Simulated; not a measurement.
**Cs₂NaYCl₆, single run**

The command:

```bash
dft run input.yaml --threads 1 --pin off --max-ram 2560MiB --backend cpu --events-out ev --progress --plain --runs-dir out
```

The input file (plane waves):

```yaml
crystal:
  lattice:
    - [0.0, 5.379347, 5.379347]
    - [5.379347, 0.0, 5.379347]
    - [5.379347, 5.379347, 0.0]
  atoms:
    - { symbol: Cs, position: [0.25, 0.25, 0.25] }
    - { symbol: Cs, position: [0.75, 0.75, 0.75] }
    - { symbol: "Y", position: [0.0, 0.0, 0.0] }
    - { symbol: Cl, position: [0.7561, 0.2439, 0.2439] }
    - { symbol: Cl, position: [0.2439, 0.7561, 0.2439] }
    - { symbol: Cl, position: [0.2439, 0.7561, 0.7561] }
    - { symbol: Cl, position: [0.7561, 0.2439, 0.7561] }
    - { symbol: Cl, position: [0.2439, 0.2439, 0.7561] }
    - { symbol: Cl, position: [0.7561, 0.7561, 0.2439] }
    - { symbol: Na, position: [0.5, 0.5, 0.5] }
  symmetry: { tolerance: 0.0003 }
kpoints:
  mp_grid: { grid: [3, 3, 3], shift: [0, 0, 0], kspacing: 0.3 }
magnetization:
  spin_polarized: false
scf:
  occupations: { method: fermi_dirac, width: 0.0109 }
  max_iter: 80
hamiltonian:
  pseudopotentials: { kind: paw }
  xc: pbe
basis:
  ecutwfc: 420
output:
  forces: true
  stress: true
  eigenvalues: true
```

Origin of the cell: a database entry, scaled a little.

Output:

```
Error: invalid value for `kpoints.mp_grid.kspacing`: mutually exclusive with `grid` — set one or the other
```

Q: What went wrong?

A: It holds a mesh and a spacing together: `kpoints.mp_grid.kspacing` typed as 0.3. The program refused the input.

Timing: the run behind this (10 atoms in its input) lasted 0.07 s of wall time on one thread of Intel Xeon Platinum 8488C (Sapphire Rapids). The host was shared with other jobs. The program was a development build.
